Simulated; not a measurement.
**NaCuO₂, single run**

input.yaml:

```yaml
crystal:
  lattice:
    - [-1.36373137, 5.20554906, 0.0]
    - [6.81722798, -5.20554906, 0.0]
    - [-1.36484271, -0.03331039, 3.15228179]
  atoms:
    - { symbol: O, position: [0.0175, 0.7875, 0.92] }
    - { symbol: O, position: [0.5175, 0.2875, 0.92] }
    - { symbol: O, position: [0.4825, 0.7125, 0.08] }
    - { symbol: O, position: [0.9825, 0.2125, 0.08] }
    - { symbol: Na, position: [0.0, 0.5, 0.5] }
    - { symbol: Na, position: [0.5, 0.0, 0.5] }
    - { symbol: Cu, position: [0.0, 0.0, 0.0] }
    - { symbol: Cu, position: [0.5, 0.5, 0.0] }
kpoints:
  mp_grid: { grid: [6, 4, 6], shift: [0.0, 0.0, 0.0] }
magnetization:
  spin_polarized: false
scf:
  occupations: { method: tetrahedron }
  mixing: { algorithm: anderson, beta: 0.3 }
hamiltonian:
  pseudopotentials: { kind: paw }
  xc: pbe
  hubbard:
    projectors: atomic
    sites:
      - { species: Cu, l: d, u_eff: 1.33 }
      - { species: O, l: p, u_eff: 7.0 }
basis:
  ecutwfc: 420
output:
  forces: true
  stress: true
  eigenvalues: true
  write_density: true
  write_potential: true
  elf: true
  volumetric_format: npy
```

Launch command:

```bash
dft run input.yaml --threads 1 --pin off --max-ram 2560MiB --backend cpu --events-out ev --progress --plain --runs-dir out
```

Origin of the cell: a database entry, scaled a little.

Output (shortened):

```
Warning: output.forces, output.stress, relax.cell or npt_langevin: where a Kohn–Sham band that disperses or a degenerate level is filled in part under the method tetrahedron, the forces or th […]
band count auto-derived: 49 (N_el = 80.0; filled up to band 40; 48 by the electrons, moments and atoms)
Pseudopotentials: kind: paw
Pseudopotential: O, paw, valence charge 6, recommended cutoff 420 eV (normal), O.paw
Pseudopotential: Na, paw, valence charge 9, recommended cutoff 420 eV (normal), Na.paw
Pseudopotential: Cu, paw, valence charge 19, recommended cutoff 420 eV (normal), Cu.paw
Functional definition: PBE
  exchange = pbe_x(kappa = kappa, mu = beta*pi^2/3)
  correlation = pbe_c(beta = beta)
Crystal: 8 atoms, lattice volume = 89.488 Å³
Basis set: ecut = 420 eV, 1741 PW (Γ), exchange–correlation on 72×120×48 points (8 copies of the dense FFT grid, shifted against one another)
Bands: 49, of which v1, the nominal top of the filled ones, is band 40 counted from 1 (39 counted from 0)
[… 9 lines left out …]
Initial density: superposition of atomic densities (chi_scale 0.1, normalization cell, long waves of neutral atoms under a Hubbard term (reshape's long-wave potential 0.04 eV rms, cloud 2.32 Å wide))
Functional: x = pbe(κ = 0.804, μ = 0.219515), c = pbe(β = 0.066725)
SCF iter   1: F=—  HF=-18479.961619 eV  Δρ=1.19e-1  dr2=1.03e1
SCF iter   2: F=—  HF=-18481.354539 eV  Δρ=6.01e-2  dr2=2.64e0  defer=236  κ⁻¹=1.0e0(r=1)
SCF iter   3: F=—  HF=-18482.589829 eV  Δρ=4.73e-2  dr2=2.09e0  defer=236  κ⁻¹=1.8e-1(r=2)
SCF iter   4: F=—  HF=-18482.828261 eV  Δρ=1.35e-2  dr2=1.79e-1  defer=283  κ⁻¹=6.4e-4(r=3)
SCF iter   5: F=—  HF=-18482.768005 eV  Δρ=6.61e-3  dr2=3.54e-2  defer=280  κ⁻¹=7.3e-5(r=4)
SCF iter   6: F=—  HF=-18482.777002 eV  Δρ=5.19e-3  dr2=1.89e-2  defer=283  κ⁻¹=1.1e-5(r=5)
SCF iter   7: F=—  HF=-18482.778289 eV  Δρ=2.46e-3  dr2=4.97e-3  defer=293  κ⁻¹=8.5e-7(r=6)
SCF iter   8: F=—  HF=-18482.776696 eV  Δρ=7.90e-4  dr2=2.36e-4  defer=292  κ⁻¹=6.2e-8(r=7)
SCF iter   9: F=—  HF=-18482.776956 eV  Δρ=6.72e-4  dr2=2.49e-4  defer=294  κ⁻¹=8.8e-9(r=7)
SCF iter  10: F=—  HF=-18482.776950 eV  Δρ=2.97e-4  dr2=5.96e-5  defer=294  κ⁻¹=1.3e-8(r=7)
SCF iter  11: F=—  HF=-18482.776933 eV  Δρ=4.18e-5  dr2=7.28e-7  defer=294  κ⁻¹=1.8e-7(r=7)
SCF iter  12: F=—  HF=-18482.776934 eV  Δρ=1.03e-4  dr2=5.89e-6  defer=294  κ⁻¹=1.7e-6(r=7)
SCF iter  13: F=—  HF=-18482.776934 eV  Δρ=1.42e-5  dr2=1.10e-7  defer=294  κ⁻¹=3.5e-7(r=7)
SCF iter  14: F=-18482.776934 eV  HF=-18482.776934 eV  Δρ=5.44e-6  dr2=1.46e-8
SCF 1 converged in 14 iterations: F = -18482.776934 eV  dr2 = 1.46e-8
SCF converged after 14 iterations
Stability not checked: this state was not tested for a lower state beside it, because cold or Methfessel-Paxton smearing, or corrected tetrahedra, fill the levels in a way that the test cannot read (fill_not_monotonic; […]
Free energy (F): -18482.776934 eV
Harris-Foulkes:  -18482.776934 eV  (|F-HF|=1.11e-8)
Internal energy: -18482.776934 eV  (E = F + TS)
E sigma→0 (E₀):  -18482.776934 eV
Fermi energy:    5.178237 eV
--- Per-component energies (eV) ---
  E_band       = -1519.579001
  E_kinetic    = 1539.129955
  E_local      = -14399.499998  (includes V_loc(G=0)·N_el)
  E_nonlocal   = 1173.965934
  E_hartree    = 6008.975762
  E_xc         = -554.478704
  E_vxc        = -710.751720  (∫ρ·V_xc dr)
  E_hubbard    = 7.676829  (on-site DFT+U / exact-exchange correction)
  E_vhub       = -73.002596  (the Hubbard potential's part of the band-sum identity)
  E_paw        = -4453.709369  (= ΣΔE_a)
  E_vpaw       = -1067.379035  (= ΣTr[D̂ρ^β])
  E_aug_tail   = 0.010142  (compensation charges beyond the density's cutoff)
  E_ewald      = -7804.847487
  E_smearing   = -0.000000  (= −TS)
  Σ components = -18482.776934   (vs F -18482.776934, Δ=0.00e0)
--- Forces (eV/Å), atoms counted from 1 ---
  atom   1  O      0.000136    -0.770265    -0.034275
  atom   2  O      0.000136    -0.770265    -0.034275
  atom   3  O     -0.000136     0.770265     0.034275
  atom   4  O     -0.000136     0.770265     0.034275
  atom   5  Na     0.000000     0.000000    -0.000000
  atom   6  Na     0.000000     0.000000     0.000000
  atom   7  Cu     0.000000     0.000000     0.000000
  atom   8  Cu     0.000000     0.000000     0.000000
  max |Σ_I F_I| component: 2.22e-16 eV/Å
--- Stress (GPa, compression-positive) ---
       -1.008606      -0.003614       0.010077
       -0.003613      -0.952515       2.422774
        0.010077       2.422774       3.609394
  P = ⅓ Tr σ = 0.5494 GPa (5.494 kbar)
Occupation matrices written to <dir>
```

Caveats: forces and stress under tetrahedra may miss the slope of the energy.

It ran for 32 s on 1 thread of Intel(R) Xeon(R) Platinum 8175M CPU @ 2.50GHz (Skylake/Cascade Lake), with other jobs on the host, peak memory 0.75 GiB, from the program's own first density.
